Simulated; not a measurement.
The system is LiBr.

```
Br Li
1.0
     0.00000    2.75065    2.75065
     2.75065    0.00000    2.75065
     2.75065    2.75065    0.00000
Br Li
1 1
Direct
  0.50000 0.50000 0.50000
  0.00000 0.00000 0.00000
```

Base run:

```yaml
Program: an electronic-structure code
Functional: PBEsol
Potentials_or_basis: all-electron LAPW, scalar-relativistic
Cutoff: 141 eV (chosen from the basis error)
Basis_error_allowed: 0.001 eV/atom
k_mesh: 8 × 8 × 8
Occupations: fermi-dirac, width 0.05 eV
Spin: no spin polarisation
```

Its results: band gap on the k mesh 4.76 eV, direct; pressure -1.3 GPa.

Question: The run is repeated on the same cell with these changes: potentials or basis from all-electron LAPW, scalar-relativistic to all-electron LAPW, non-relativistic. What comes out?

Answer: Band gap on the k mesh 5.10 eV, direct; pressure -1.1 GPa.

Caveats: relativity is left out, which matters for the heavier elements (some runs).

Time and hardware: of two timed runs behind this (PBEsol band structure; inputs of 2 atoms), the shorter took 5.6 s of wall time and the longer 5.7 s, on one thread of Arm Neoverse V1. The hosts were shared, so the times are rough. The program was a development build.
